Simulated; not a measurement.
## YbCdCu4: Cu vacancy

All numbers are calculated (PBEsol, no spin polarisation, no spin-orbit coupling; PAW set soft_2, 420 eV, k-mesh 3×3×3), not measured.

The relaxed host crystal (no gap at this level of theory):

```yaml
crystal:
  lattice:
    - [0.00000, 3.54021, 3.54021]
    - [3.54021, 0.00000, 3.54021]
    - [3.54021, 3.54021, 0.00000]
  atoms:
    - { symbol: Yb, position: [0.25000, 0.25000, 0.25000] }
    - { symbol: Cd, position: [0.00000, 0.00000, 0.00000] }
    - { symbol: Cu, position: [0.62565, 0.12306, 0.62565] }
    - { symbol: Cu, position: [0.62565, 0.62565, 0.12306] }
    - { symbol: Cu, position: [0.62565, 0.62565, 0.62565] }
    - { symbol: Cu, position: [0.12306, 0.62565, 0.62565] }
```

Supercell of 24 atoms, rows of the matrix [[1,1,-1],[-1,1,-1],[-1,1,1]] times the cell vectors; Cu vacancy at (0.626, 0.123, 0.626) in fractions of the cell above. Atoms are relaxed at the host's cell, from a start shaken by 0.05 Å near the defect.

Distances from the empty Cu site (Å), by shell of the perfect crystal:

```
shell      perfect crystal    relaxed, charge 0
 6 Cu  2.50 (2.49 to 2.52)  2.50 (2.49 to 2.52)
 3 Cd                 2.93                 2.94
 3 Yb                 2.94                 2.90
```

```
charge  gap of the cell on the mesh (eV)
     0                              0.00
```

Formation energy of the neutral defect: 1.14 eV, taking atoms from and to the elements' standard states (no corrections for gases), so it belongs to those chemical potentials alone.

Caveats: 4f shell without a U, which puts 4f levels too near the Fermi level; small supercell, so energies and levels can be off by tenths of an eV; one random start near the defect, so other minima are possible.

Wall times, where recorded: PBEsol single point (24 atoms), 11 s; PBEsol cell relaxation (6 atoms), 14 s; PBEsol relaxation (23 atoms), 2.6 min. They ran on 8 threads of Intel Xeon Platinum 8259CL (Skylake/Cascade Lake). Launch command: `dft run input.yaml --threads 8 --pin off --max-ram 14336MiB --backend cpu --events-out ev --progress --plain --runs-dir out`. This isn't a like-for-like benchmark. The machines were shared, and the program was a development build.
